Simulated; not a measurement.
Runs of the program on CdI2. Symmetry: P-3m1, No. 164, trigonal system. Conventional cell: a = 4.244 Å, b = 4.244 Å, c = 6.859 Å, α = 90.00°, β = 90.00°, γ = 120.00°. I (site symmetry 3m) has 3 Cd at 2.99 Å as nearest neighbours. Around Cd (site symmetry -3m) lie 6 I at 2.99 Å.

```tsv
screening (1/Å)	gap on the mesh (eV)	pressure (GPa)	largest force (eV/Å)
0.6	2.79	1.6	0.06
0.15	(b)	1.1	0.03
0.4	3.01	1.4	(c)
0.3	3.17	(a)	0.01
0.2	3.39	1.2	0.03
0.1	3.70	1.1	0.04
```

Alike in all rows: task single point; level HSE06 form with a typed share of exact exchange; potentials or basis built-in PAW; no spin polarisation; cell as given; k mesh 4 × 4 × 2; cutoff (eV) 420; smearing fermi-dirac 0.05 eV; the mesh is coarse, so values aren't converged.

Task: Estimate the missing entries.

Result: (a) 1.3; (b) 3.54; (c) 0.02.

Caveats: all runs use coarse meshes; spin-orbit coupling is left out, which moves the levels of the heavy elements; the PAW data sets come from PBE, with cores solved anew for the run's functional, which leaves a small shift of forces and pressure; the thresholds are loose for stress.

A k mesh can miss the band edges, and the runs leave out spin-orbit coupling on Cd, I.

Time and hardware: 6 timed runs behind this (inputs of 3 atoms) took 12 to 13 s of wall time each (median 13 s), on 2 threads of Intel Xeon 6975P-C (Granite Rapids). Launch command: `dft run input.yaml --threads 2 --pin off --max-ram 5632MiB --backend cpu --events-out ev --progress --plain --runs-dir out`. The hosts were shared, so the times are rough. The program was a development build.
